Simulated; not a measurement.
A sublattice moved along a line in BaGa2H2

Level of theory: DFT r2SCAN, scalar-relativistic, plane waves, PAW. Cutoff 500 eV, Γ-centred 12×12×10 k-points, Gaussian smearing of 0.15 eV. No spin polarisation. Energies are free energies at this smearing, counted from the undisturbed cell; pressure is positive in compression.

The starting cell (as given, not relaxed at this level; it stands at -0.1 GPa, and it needn't be the usual structure):

```
CELL_PARAMETERS angstrom
4.52860 0.00000 0.00000
-2.26430 3.92188 0.00000
0.00000 0.00000 4.89910
ATOMIC_POSITIONS crystal
Ba 0.00000 0.00000 0.00000
Ga 0.33333 0.66667 0.46800
Ga 0.66667 0.33333 0.53200
H 0.33333 0.66667 0.12320
H 0.66667 0.33333 0.87680
```

Every Ga atom is moved by x along the Cartesian unit vector (0.000, 0.000, -1.000); the cell and all other atoms stay fixed. The cell is metallic on the mesh throughout.

```csv
x (Å),ΔE (meV/cell)
-0.2000,329.6
-0.1000,78.9
0.0000,0.0
0.0500,19.5
0.1500,180.8
0.1750,249.0
```

(1) Predict the pressure (GPa) at each point.

Results:

(1)
```csv
x (Å),pressure (GPa)
-0.2000,1.3
-0.1000,0.2
0.0000,-0.1
0.0500,0.0
0.1500,0.7
0.1750,1.0
```

Time and hardware: 6 of the runs behind this (r2SCAN single point; inputs of 5 atoms) needed 50 s to 1.9 min of wall time each (median 1.7 min), on one thread of Arm Neoverse V1. The hosts were shared, so the times are rough. The program was a development build.
